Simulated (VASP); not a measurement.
A run of VASP 6.6.1 is set up as follows.

INCAR

```
SYSTEM = HfS2
ALGO = Fast ; EDIFF = 1E-6
EDIFFG = -0.01 ; ENCUT = 980
GGA = PE ; IBRION = 2
ISIF = 3 ; ISMEAR = -1
LASPH = .TRUE. ; LCHARG = .FALSE.
LREAL = .FALSE. ; LWAVE = .FALSE.
NELM = 60 ; NSW = 40
PREC = Accurate ; SIGMA = 0.05
```

KPOINTS

```
k-points
0
G
  8 8 5
  0 0 0
```

Contents of POSCAR:

```
HfS2
1.0
    3.6396641800      0.0000000000      0.0000000000
   -1.8198320900      3.1520416411      0.0000000000
    0.0000000000      0.0000000000      6.0555624700
Hf S
1 2
Direct
    0.0000000000      0.0000000000      0.0000000000
    0.3333333333      0.6666666667      0.2360479500
    0.6666666667      0.3333333333      0.7639520500
```

Potentials or basis: VASP PAW PBE potentials, release 64 (Hf_pv, S_h).

The run is started by

```sh
$ cat potpaw_PBE.64/Hf_pv/POTCAR potpaw_PBE.64/S_h/POTCAR > POTCAR
$ mpirun -np 1 vasp_std > vasp.out
```

Predict the relaxed volume.

25.36 Å³/atom.

What does it give for the relaxed cell?

a = 3.645 Å, b = 3.645 Å, c = 6.614 Å, α = 90.00°, β = 90.00°, γ = 120.00°.

The path:
```tsv
step	energy change (eV)	largest force (eV/Å)	pressure (GPa)	volume (Å³)
1	0.0000	0.1534	1.38	69.47
2	0.0015	0.3020	-1.59	71.50
3	-0.0049	0.0628	-0.05	70.40
4	-0.0063	0.0759	0.02	70.49
5	-0.0079	0.1186	0.21	70.74
6	-0.0090	0.1144	0.18	70.99
7	-0.0119	0.1015	0.16	71.73
8	-0.0161	0.0702	-0.03	73.21
9	-0.0199	0.0065	-0.10	76.20
10	-0.0197	0.0024	-0.03	75.82
11	-0.0198	0.0030	0.00	76.05
12	-0.0199	0.0217	0.04	76.04
13	-0.0199	0.0112	0.01	76.05
14	-0.0199	0.0156	0.02	76.05
15	-0.0199	0.0117	0.01	76.05
16	-0.0199	0.0119	0.01	76.05
17	-0.0199	0.0072	0.05	76.09
```

Caveat: this functional lacks dispersion, which binds the layers, so the pressure and a relaxed spacing across them are unreliable.

Timing: the PBE cell relaxation behind this (3 atoms in its input) needed 9.8 min of wall time on one MPI rank of Intel Xeon Platinum 8488C (Sapphire Rapids). The host was shared with other jobs, which can slow a run.
